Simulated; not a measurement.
Level of theory: DFT, PBE, all-electron PAW with datasets made for the crystal, scalar-relativistic.

Fixed geometries (conventional cell, sites, source; prototypes and MP cells may be hypothetical) and settings:

LaCo5: P6/mmm, a = 5.11 Å, b = 5.11 Å, c = 3.97 Å, α = 90.00°, β = 90.00°, γ = 120.00°; La 1a (0.000 0.000 0.000), Co 2c (0.333 0.667 0.000), Co 3g (0.500 0.000 0.500); COD 1524765, reported; 7×7×8 k mesh, smearing 0.08 eV, cell moment 7.1 μB from parallel starts
YCo5: P6/mmm, a = 4.94 Å, b = 4.94 Å, c = 3.98 Å, α = 90.00°, β = 90.00°, γ = 120.00°; Y 1a (0.000 0.000 0.000), Co 2c (0.333 0.667 0.000), Co 3g (0.500 0.000 0.500); COD 1524434, reported; 8×8×9 k mesh, smearing 0.03 eV, cell moment 7.2 μB from parallel starts
HfCo2: Fd-3m, a = 6.90 Å, b = 6.90 Å, c = 6.90 Å, α = 90.00°, β = 90.00°, γ = 90.00°; Hf 8a (0.500 0.000 0.500), Co 16d (0.125 0.625 0.125); COD 1524140, reported; 7×7×7 k mesh, smearing 0.05 eV, cell moment 2.6 μB from parallel starts

All runs start from parallel moments, whatever the compound's real order.

No spin–orbit coupling, which matters for the heavy atoms here.

The table gives the Fermi-contact hyperfine field at Co (positive along the moment of the spin-up electrons).

```json
{"compound": "LaCo5 (P6/mmm, site c)", "B(contact)": "-10.7 T", "site moment": "1.59 μB"}
{"compound": "YCo5 (P6/mmm, site g)", "B(contact)": "?", "site moment": "1.61 μB"}
{"compound": "YCo5 (P6/mmm, site c)", "B(contact)": "-10.9 T", "site moment": "1.58 μB"}
{"compound": "LaCo5 (P6/mmm, site g)", "B(contact)": "?", "site moment": "1.57 μB"}
{"compound": "HfCo2 (Fd-3m)", "B(contact)": "-7.6 T", "site moment": "0.78 μB"}
```

**Question.** Fill in "B(contact)" for the row "LaCo5 (P6/mmm, site g)".

**Answer.** -19.3 T.

**Question.** Fill in "B(contact)" for the row "YCo5 (P6/mmm, site g)".

**Answer.** -18.0 T.

Timing: 3 timed runs behind this (inputs of 6 atoms) needed 2.5 to 4 min of wall time each, on 2 threads (processor not recorded). The program was a development build.
